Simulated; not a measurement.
# NbRu: levels with and without spin–orbit coupling

```
CELL_PARAMETERS angstrom
3.18400 0.00000 0.00000
0.00000 3.18400 0.00000
0.00000 0.00000 3.18400
ATOMIC_POSITIONS crystal
Nb 0.00000 0.00000 0.00000
Ru 0.50000 0.50000 0.50000
```

Atom numbers follow the list: Nb1, Ru2.

Conventional cell: a = 3.184 Å, b = 3.184 Å, c = 3.184 Å, α = 90.00°, β = 90.00°, γ = 90.00°. Nb (atom 1) has 8 Ru at 2.76 Å as nearest neighbours. Around Ru (atom 2) lie 8 Nb at 2.76 Å.

The cell is COD entry 1523398, as deposited and not checked against the literature; nothing was relaxed.

Spin polarisation is left out, and whether a magnetic state lies lower isn't shown here.

Methods: DFT, PBE, all-electron LAPW, scalar-relativistic; DFT, PBE, all-electron LAPW, Dirac equation with spin-orbit coupling.

Settings: a Γ-centred 11×11×11 k mesh, Fermi–Dirac smearing of 0.03 eV, basis error target 0.25 meV/atom, no spin polarisation.

Levels between -8 and 3 eV, each run counted from its own valence-band top where it has a gap, else its Fermi level. Scalar levels are listed once for both spins; with the coupling every spinor state is counted. Levels near the edges of the range can cross them.

Question: At Γ (0.000, 0.000, 0.000) the scalar-relativistic levels are -7.53, -5.63 (×2), -2.27 (×3), 0.81 (×2). What are they with spin–orbit coupling?

Answer: -7.53 (×2), -5.64 (×4), -2.34 (×4), -2.15 (×2), 0.82 (×4).

Question: At M (0.500, 0.500, 0.000) the scalar-relativistic levels are -5.68, -5.49, -3.90 (×2), -0.26, 0.08, 1.04 (×2), 1.31. What are they with spin–orbit coupling?

Answer: -5.68 (×2), -5.50 (×2), -3.93 (×2), -3.88 (×2), -0.27 (×2), 0.08 (×2), 1.02 (×4), 1.32 (×2).

Question: At R (0.500, 0.500, 0.500) the scalar-relativistic levels are -3.42 (×3), -2.86 (×3), -0.19 (×2). What are they with spin–orbit coupling?

Answer: -3.44 (×2), -3.43 (×4), -2.97 (×2), -2.81 (×4), -0.18 (×4).

Timing: of two timed runs behind this (inputs of 2 atoms), the shorter needed 25 s of wall time and the longer 5.9 min, on one thread of Arm Neoverse V2 (where recorded). Launch command of the longer: `dft run input.yaml --threads 1 --pin off --max-ram 2048MiB --backend cpu --events-out ev --progress --plain --runs-dir out`. Some hosts were shared with other jobs. The program was a development build.
